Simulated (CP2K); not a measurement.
Crystal: HfS.

```xyz
2
Lattice="3.3852 0.0000 0.0000 -1.6926 2.9317 0.0000 0.0000 0.0000 3.4292" Properties=species:S:1:pos:R:3 pbc="T T T"
Hf    0.0000    0.0000    0.0000
S     1.6926    0.9772    1.7146
```

The cell comes from a database or a generator and needn't be the stable form of this composition.

Base run:

| Quantity | Value |
| --- | --- |
| Program | CP2K 2026.2 |
| Functional | PBEsol |
| Potentials or basis | POTENTIAL_UZH Hf GTH-PBE-q12, S GTH-PBE-q6; TZVP-MOLOPT-PBE-GTH basis |
| Density cutoff | 6123 eV |
| k mesh | 9 × 9 × 8 |
| Occupations | gaussian, width 0.1 eV |
| Spin | no spin polarisation |

Its results: band gap on the k mesh none (metal or under the smearing width); pressure -3.1 GPa.

Q: The run is repeated on the same cell with these changes: functional from PBEsol to PBE. What comes out?

A: Band gap on the k mesh none (metal or under the smearing width); pressure 1.4 GPa.

PBE binds less tightly than PBEsol, so the same cell stands under more pressure.

Caveats: the basis of atomic orbitals isn't converged, which shifts pressures, moduli and gaps; the potentials were made for another functional, which shifts forces and pressure (some runs).

Wall time of the runs with 2 atoms in the input: PBE single point, 39 s; PBEsol single point, 44 s. They ran on one thread of Intel Xeon 6975P-C (Granite Rapids). Launch command: `OMP_NUM_THREADS=1 cp2k.psmp -i hfs_scf.inp -o hfs_scf.out`. This isn't a like-for-like benchmark. The hosts were shared with other jobs.
